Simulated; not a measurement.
A plane-wave DFT run (scalar-relativistic PAW potentials unless the input names others): input and command.

```yaml
crystal:
  lattice:
    - [0.0, 3.208438949, 3.208438949]
    - [3.208438949, 0.0, 3.208438949]
    - [3.208438949, 3.208438949, 0.0]
  atoms:
    - { symbol: Sn, position: [0.25, 0.25, 0.25] }
    - { symbol: Sn, position: [0.75, 0.75, 0.75] }
    - { symbol: Pt, position: [0.0, 0.0, 0.0] }
basis:
  ecutwfc: 420
kpoints:
  mp_grid: { grid: [12, 12, 12] }
hamiltonian:
  xc: pbesol
scf:
  occupations: { method: fixed }
  max_iter: 50
output:
  forces: true
  eigenvalues: true
  stress: true
```

```bash
dft run input.yaml --threads 1 --pin off --max-ram 1331MiB --backend cpu --events-out ev --progress --plain --runs-dir out
```

Abridged log:
```
Pseudopotentials: kind: paw
Pseudopotential: Sn, paw, valence charge 14, recommended cutoff 420 eV (normal)
Pseudopotential: Pt, paw, valence charge 18, recommended cutoff 420 eV (normal)
Functional definition: PBEsol
Crystal: 3 atoms, lattice volume = 66.056 Å³
Basis set: ecut = 420 eV, 1243 PW (Γ), exchange–correlation on 64×64×64 points (8 copies of the dense FFT grid, shifted against one another)
Bands: 28, of which v1, the nominal top of the filled ones, is band 23 counted from 1 (22 counted from 0)
Symmetry: 48 space group operations
Space group: Fm-3m (ITA 225), of the structure as read, at distance tolerance 4.0e-5 Å
k-points: 72 of 1728
Initial density: superposition of atomic densities (neutral atoms: chi_scale 0, normalization atom), corrected by the library's trained network
Initial wavefunctions: pseudopotential atomic-orbital guess
Functional: x = pbesol(κ = 0.804, μ = 0.12345679), c = pbesol(β = 0.046)
SCF iter   1: F=—  HF=-24284.520176 eV  |F-HF|=—  |Δ(HF+E_count)|=         —  Δρ=4.96e-3  dr2=1.56e-2  ethr=1.77e-3  ⟨swp⟩=5.0  Hψ=7121  notcnv=0  defer=214
SCF iter   2: F=—  HF=-24284.515400 eV  |F-HF|=—  |Δ(HF+E_count)|=   4.78e-3  Δρ=3.03e-3  dr2=9.53e-3  ethr=3.38e-5  ⟨swp⟩=2.5  Hψ=4281  notcnv=0  defer=213
SCF iter   3: F=—  HF=-24284.513960 eV  |F-HF|=—  |Δ(HF+E_count)|=   1.44e-3  Δρ=1.82e-3  dr2=2.38e-3  ethr=2.07e-5  ⟨swp⟩=2.0  Hψ=2682  notcnv=0  defer=213
SCF iter   4: F=—  HF=-24284.513561 eV  |F-HF|=—  |Δ(HF+E_count)|=   3.99e-4  Δρ=7.29e-4  dr2=2.64e-4  ethr=5.16e-6  ⟨swp⟩=2.0  Hψ=2433  notcnv=0  defer=209
SCF iter   5: F=—  HF=-24284.513524 eV  |F-HF|=—  |Δ(HF+E_count)|=   3.70e-5  Δρ=1.55e-4  dr2=1.17e-5  ethr=5.74e-7  ⟨swp⟩=2.0  Hψ=2268  notcnv=0  defer=76
SCF iter   6: F=—  HF=-24284.513527 eV  |F-HF|=—  |Δ(HF+E_count)|=   3.32e-6  Δρ=1.67e-5  dr2=1.40e-7  ethr=2.55e-8  ⟨swp⟩=2.0  Hψ=2431  notcnv=0  defer=73
SCF iter   7: F=-24284.513527 eV  HF=-24284.513527 eV  |F-HF|=1.07e-9  |Δ(HF+E_count)|=   6.09e-9  Δρ=1.45e-6  dr2=1.58e-9  ethr=2.17e-10  ⟨swp⟩=10.3  Hψ=9714  notcnv=0
SCF 1 converged in 7 iterations: F = -24284.513527 eV  dr2 = 1.58e-9
SCF converged after 7 iterations
Free energy (F): -24284.513527 eV
Harris-Foulkes:  -24284.513527 eV  (|F-HF|=1.07e-9)
Internal energy: -24284.513527 eV  (E = F + TS)
E sigma→0 (E₀):  -24284.513527 eV
Fermi energy:    16.920530 eV
--- Forces (eV/Å), atoms counted from 1 ---
  atom   1  Sn     0.00000000     0.00000000     0.00000000
  atom   2  Sn     0.00000000     0.00000000     0.00000000
  atom   3  Pt     0.00000000     0.00000000     0.00000000
--- Stress (GPa, compression-positive) ---
        0.805832       0.000000       0.000000
        0.000000       0.805832       0.000000
        0.000000       0.000000       0.805832
  P = ⅓ Tr σ = 0.8058 GPa (8.058 kbar)
```

**Question.** What is wrong with this input?

**Answer.** The fault is fixed occupations on a metal: they fill the same number of bands at every k-point, while the true filling differs from point to point (scf.occupations: {"method": "gaussian", "width": 0.1} → {"method": "fixed"}, the first being the value of the sound run). Setting it back cures it. The log, from which this was withheld above, says: «WARN: a fill by count may have filled part of one level: at k-index 18 the highest filled band, 14.540537 eV, and the lowest empty band, 14.540537 eV, stand 3.553e-15 eV apart, within the solve's uncertainty, 3.162e-4 eV. If they are one level, whatever splits it, however little, can move the result. A smearing (`scf.occupations.method` with a `width`) well over the split that the run's distortions make …» The run converged all the same, with an energy at zero smearing 82.75 meV/atom above the reference's, pressure 0.81 GPa, largest force 0.000 eV/Å, no gap on the mesh, so convergence alone doesn't show that an input is right. A reference run on usual settings, whose relaxation ended at this geometry, converged, and the end of its own relaxation has pressure 2.00 GPa, largest force 0.000 eV/Å, no gap on the mesh (its cell was held, or driven to that pressure on purpose).

Cost: of two timed runs behind this (inputs of 3 atoms), the shorter needed 9.1 s of wall time and the longer 31 s, on one thread (processor not recorded). The program was a development build.
